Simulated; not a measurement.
Cu2O with Na replacing Cu, one structure, two calculations

Cell: a supercell of Cu2O (cuprite type, Pn-3m) built from a structure deposited in the COD, with the ions relaxed around the defect (PBE).

```cif
data_NaCu15O8
_symmetry_space_group_name_H-M 'R-3m:H'
_symmetry_Int_Tables_number 166
_cell_length_a 12.0491
_cell_length_b 12.0491
_cell_length_c 7.3785
_cell_angle_alpha 90.000
_cell_angle_beta 90.000
_cell_angle_gamma 120.000
loop_
_atom_site_label
_atom_site_type_symbol
_atom_site_symmetry_multiplicity
_atom_site_Wyckoff_symbol
_atom_site_fract_x
_atom_site_fract_y
_atom_site_fract_z
Na Na 3 a 0.0000 0.0000 0.0000
Cu2 Cu 9 e 0.6667 0.8333 0.3333
Cu5 Cu 18 h 0.9165 0.0835 0.3493
Cu6 Cu 18 f 0.2573 0.2573 0.0000
O17 O 6 c 0.0000 0.0000 0.7206
O18 O 18 h 0.6703 0.8352 0.0833
```

One atom of each set is listed; the run and its k-mesh use a cell of 24 atoms with edges of 7.38, 7.38, 7.38 Å.

First run. All values are calculated (DFT, PBE, plane waves and PAW, scalar-relativistic, 420 eV cutoff, Γ-centred 3×3×3 k-points, Fermi–Dirac smearing 0.01 eV), not measured.

```
site  V_zz (10²¹ V/m²)     η
  Na             -4.96  0.00
 Cu2             -5.52  0.27
 Cu5             -6.00  0.25
 Cu6             -5.49  0.19
 O17             -7.28  0.00
 O18              0.80  0.62
```

Second run. The same atoms and settings, except that the functional is r2SCAN and the cutoff is 500 eV.

Task: Given the first result, estimate the second.

Result: 

```tsv
site	V_zz	η	change of V_zz
Na	-5.22	0.00	-0.26
Cu2	-8.03	0.19	-2.51
Cu5	-8.53	0.17	-2.53
Cu6	-8.06	0.14	-2.57
O17	-7.32	0.00	-0.04
O18	0.79	0.60	-0.01
```

The largest change of V_zz is on Cu6, from -5.49 to -8.06. In per cent, |V_zz| changes by +5 on Na, +42 to +47 on Cu, -1 to 0 on O (all sites that start above 0.5).

The defect repeats with the cell of 24 atoms, so it feels its images: sites between two images don't show the values beside a lone defect, and zeros or small values of η there can come from the images' arrangement. Cu carries a gradient in the pure host already, so the values there aren't the defect's effect alone. The relaxation keeps the site symmetry -3m of the start, so the impurity can't leave its site, and an angle of 180° at it is imposed, not found; a start off the site could end lower. Semilocal functionals underestimate gradients at Cu(I) with two or three neighbours, in Cu₂O by a fifth to nearly a half.
For the first run: With a gap of 0.6 eV on this mesh, small gradients can still move by 0.1 × 10²¹ V/m² or more as the k-mesh gets denser. The cell keeps the host's lattice, where the PBE pressure is 6 GPa.
For the second run: With a gap of 0.8 eV on this mesh, small gradients can still move by 0.1 × 10²¹ V/m² or more as the k-mesh gets denser.

Time and hardware: of two timed runs behind this (inputs of 24 atoms), the shorter took 1.8 min of wall time and the longer 3.8 min, on one thread of Arm Neoverse V1. Launch command: `dft run input.yaml --threads 1 --pin off --max-ram 3072MiB --backend cpu --events-out ev --progress --plain --runs-dir out`. The machines were shared with other jobs. The program was a development build.
